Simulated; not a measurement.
**SrHfO3: do energies and stresses tell the same story?**

Computed with an electronic-structure code, DFT PBE, scalar-relativistic, plane waves, PAW.

Plane waves to 420 eV, a k mesh through Γ of 6×6×6 on the computed 5-atom cell and Gaussian smearing (0.02 eV); no spin polarisation.

Relaxed cell: Pm-3m, a = 4.150 Å, b = 4.150 Å, c = 4.150 Å, α = 90.00°, β = 90.00°, γ = 90.00°, 5 atoms in the primitive cell. Whether it is the stable form of this composition wasn't checked.

Energies at zero smearing and pressures from the stress tensor, at volumes with shape and atoms relaxed:
```
V (Å³/atom) E − E(first) (meV/atom) P (GPa)
     12.582                     0.00    26.75
     13.011                   -60.06    18.37
     13.440                   -99.43    11.24
     13.869                  -121.12     5.18
     14.298                  -127.92     0.01
     14.727                  -121.92    -4.39
     15.156                  -104.97    -8.14
     15.728                   -68.27   -12.30
```

Q: Check P = −dE/dV between neighbouring volumes, and get the bulk modulus from the pressures alone.

A: With 1 eV/Å³ = 160.2 GPa:
```csv
middle V (Å³/atom),−ΔE/ΔV (GPa),mean P (GPa)
12.797,22.432,22.557
13.226,14.705,14.805
13.655,8.104,8.209
14.084,2.539,2.593
14.513,-2.241,-2.193
14.941,-6.332,-6.267
15.442,-10.281,-10.220
```

The two differ by 0.12 GPa at most. The mean of two end pressures misses the average over a step by about ΔV² P″/12, up to 0.11 GPa here; with that taken off 0.02 GPa remains. Around V = 14.298 Å³/atom, the two neighbours give B = −V ΔP/ΔV = 14.298 × 9.57 / 0.858 = 159.5 GPa, against B0 = 158.5 GPa from the Birch–Murnaghan fit of the energies.

Spin–orbit coupling is left out, which can shift energies with elements as heavy as these.

Symmetry holds off the tilts and polar distortions that many cubic perovskites undergo.

Wall-clock times with 5 atoms in the input, where recorded: PBE single point (8 runs), 3.2 to 73 s each; PBE cell relaxation, 32 s. They ran on one thread of Intel Xeon Platinum 8259CL (Skylake/Cascade Lake). Launch command: `dft run input.yaml --threads 1 --pin off --max-ram 2560MiB --backend cpu --events-out ev --progress --plain --runs-dir out`. The times give a sense of scale, and aren't a controlled comparison. The hosts were shared, and the program was a development build.
